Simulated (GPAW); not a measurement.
The system is AlNi.

```
Ni Al
1.0
     2.88100    0.00000    0.00000
     0.00000    2.88100    0.00000
     0.00000    0.00000    2.88100
Ni Al
1 1
Direct
  0.50000 0.50000 0.50000
  0.00000 0.00000 0.00000
```

| Property | Result |
| --- | --- |
| Program | GPAW 26.7.0 |
| Task | relaxation of cell and atoms |
| Functional | PBEsol |
| Dispersion | D4 |
| Potentials or basis | PAW data sets generated in the run's folder for this functional |
| Cutoff | 600 eV |
| Basis | pw |
| k mesh | 9 × 9 × 9 |
| Occupations | fermi-dirac, width 0.05 eV |
| Spin | collinear spin, ferromagnetic start |
| Starting moments | [1.0, 0.0] μB |

At the start: pressure -5.3 GPa; volume 11.96 Å³/atom.

**Question.** How do energy, volume and symmetry change on relaxing?

**Answer.** Over 3 steps the energy falls by 6.3 meV/atom and the volume is 11.58 Å³/atom (-3.2 %); space group Pm-3m (No. 221, to 0.05 Å); moment 0.00 μB per cell.

The path:
| step | energy change (eV) | largest force (eV/Å) | pressure (GPa) | volume (Å³) |
| --- | --- | --- | --- | --- |
| 1 | 0.0000 | 0.0000 | -5.33 | 23.91 |
| 2 | -0.0059 | 0.0000 | -3.95 | 23.71 |
| 3 | -0.0125 | 0.0000 | 0.17 | 23.16 |

Final structure:
```yaml
crystal:
  lattice:
    - [2.85031, 0.00000, 0.00000]
    - [0.00000, 2.85031, 0.00000]
    - [0.00000, 0.00000, 2.85031]
  atoms:
    - { symbol: Ni, position: [0.50000, 0.50000, 0.50000] }
    - { symbol: Al, position: [0.00000, 0.00000, 0.00000] }
```

Caveat: each step starts from the last one's moments, so a moment once lost doesn't come back; the stock nickel data set gives pressures a few GPa off other programs; the real-space grid changes only in steps as the cell moves; pairwise dispersion overbinds metals, which lowers pressure and volume.

The PBEsol+D4 cell relaxation behind this (2 atoms in its input) needed 89 s (wall time) on one thread of Arm Neoverse V1. The host was shared with other jobs, which can slow a run.
